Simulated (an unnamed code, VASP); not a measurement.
**One calculation of FeBiO3, two programs**

```
Bi Fe O
1.0
     2.78471    1.60776    2.29756
    -2.78471    1.60776    2.29756
     0.00000   -3.21551    2.29756
Bi Fe O
1 1 3
Direct
  0.99272 0.99453 0.00540
  0.50259 0.49610 0.50478
  0.49876 0.50260 0.00393
  0.50149 0.00047 0.50551
  0.99255 0.49235 0.49718
```

Change from the starting cell: atoms moved at random, drawn with an rms of 0.05 Å.

Alike in both runs: task single point; functional PBE; k mesh 7 × 7 × 7; occupations fermi-dirac, width 0.05 eV; collinear spin, ferromagnetic start.

|  | VASP | unnamed code |
| --- | --- | --- |
| version | VASP 6.6.1 | unnamed code |
| potentials or method | VASP PAW PBE potentials, release 64 (Bi_d, Fe, O) | unnamed-code PAW |
| plane-wave cutoff (eV) | 520 | 420 |
| valence electrons in the cell | 41 | 49 |

The unnamed code gave:

```
gap on the k mesh at the Fermi level (eV)                     : none
pressure (GPa)                                                : -9.6
largest component of the traceless stress (GPa)               : 0.66
rms of the force components (eV/Å)                            : 0.166
net moment per atom (μB)                                      : 0.66
size of the moment on the site where the two differ most (μB) : 2.75
```

**Question.** What did VASP give for the same quantities?

**Answer.** gap on the k mesh at the Fermi level (eV): none; pressure (GPa): -9.4; largest component of the traceless stress (GPa): 0.66; rms of the force components (eV/Å): 0.173; net moment per atom (μB): 0.66; size of the moment on the site where the two differ most (μB): 2.94.

Site moments also hang on the region over which each program counts them. Atom by atom the forces differ by 0.008 eV/Å (rms over components). A gap of «none» marks a metal or a gap that the smearing closes. The two sets of potentials don't hold the same shells in valence.

Caveats: spin-orbit coupling is left out, which moves the levels of the heavy elements; a cell with one magnetic atom can't hold antiferromagnetic order, which such compounds often take; semilocal functionals often make such compounds metallic where correlation or magnetic order opens a gap, which also shifts bond lengths; the pressure holds a Pulay correction of +0.6 GPa for the finite cutoff (unnamed code).

Time and hardware:

|  | VASP | unnamed code |
| --- | --- | --- |
| wall time | not given | 41 s |
| run on | 1 core | 2 threads |
| processor | Intel Xeon Platinum 8559C (Emerald Rapids) | Intel Xeon Platinum 8375C (Ice Lake) |
| launch command | `mpirun -np 1 vasp_std > vasp.out` | `dft run input.yaml --threads 2 --pin off --max-ram 5120MiB --backend cpu --events-out ev --progress --plain --runs-dir out` |

Each run was timed once on a shared host, so it is rough. A time includes anything else that the run computed. The unnamed code was a development build. These times show the scale of the cost.
